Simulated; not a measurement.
# Ta2O5: moving Ta off its site

Ta2O5, P2/m, a = 3.839 Å, b = 3.860 Å, c = 6.779 Å, β = 106.4°. The structure is a Materials Project entry; whether it is the stable form wasn't checked. The program: PBEsol, PAW, 420 eV, Γ-centred 8×8×4 mesh on 7 atoms, Gaussian smearing 0.05 eV; no spin polarisation.

```yaml
crystal:
  lattice:
    - [3.83938, 0.00000, -0.02739]
    - [0.00000, 3.85982, 0.00000]
    - [-1.86453, 0.00000, 6.51732]
  atoms:
    - { symbol: Ta, position: [0.64637, 0.00000, 0.79215] }
    - { symbol: Ta, position: [0.35363, 0.00000, 0.20785] }
    - { symbol: O, position: [0.65055, 0.50000, 0.79907] }
    - { symbol: O, position: [0.34945, 0.50000, 0.20093] }
    - { symbol: O, position: [0.18550, 0.00000, 0.87029] }
    - { symbol: O, position: [0.81450, 0.00000, 0.12971] }
    - { symbol: O, position: [0.50000, 0.00000, 0.50000] }
```

Atom 1 (Ta) moves by x along the unit vector (1.000, 0.000, 0.000), with its periodic images; all else is held. y is the free energy of the cell over the start, F the force along the path summed over the moved atoms.

```tsv
x (Å)	y (meV)	F (eV/Å)
-0.450	?	?
-0.360	1350.7	11.35
-0.270	583.2	6.08
-0.180	197.4	2.78
-0.090	38.8	0.95
0.000	0.0	0.00
0.180	195.8	-2.76
0.270	579.6	-6.06
0.360	1346.7	-11.36
0.450	2702.4	-19.27
```

Task: Fit y = c2 x² + c3 x³ + c4 x⁴ to the energies of the other rows, give the force constant, and predict energy and force of the missing row.

Result: Least squares on the rows shown. y = 4934.4 x² − 119.21 x³ + 41895 x⁴. The force constant is 2 c2 = 9.87 eV/Å² (for all images moving together, not for a lone atom). The force −dy/dx at the missing row is 19.78 eV/Å (computed 19.16). At x = -0.450 the fit asked for gives 2728.0 meV. The run gave 2701.7 meV, so the fit is 26.3 meV too high, a small miss on the scale of the series.

Spin–orbit coupling is left out, which can shift energies with elements as heavy as these.

Time and hardware: 10 of the runs behind this (PBEsol single point; inputs of 7 atoms) took 3.7 to 20 s of wall time each (median 14 s), on 2 threads of AMD EPYC 9R45 (Zen 5) or Arm Neoverse V2. Launch command: `dft run input.yaml --threads 2 --pin off --max-ram 5120MiB --backend cpu --events-out ev --progress --plain --runs-dir out`. The hosts were shared, so the times are rough. The program was a development build.
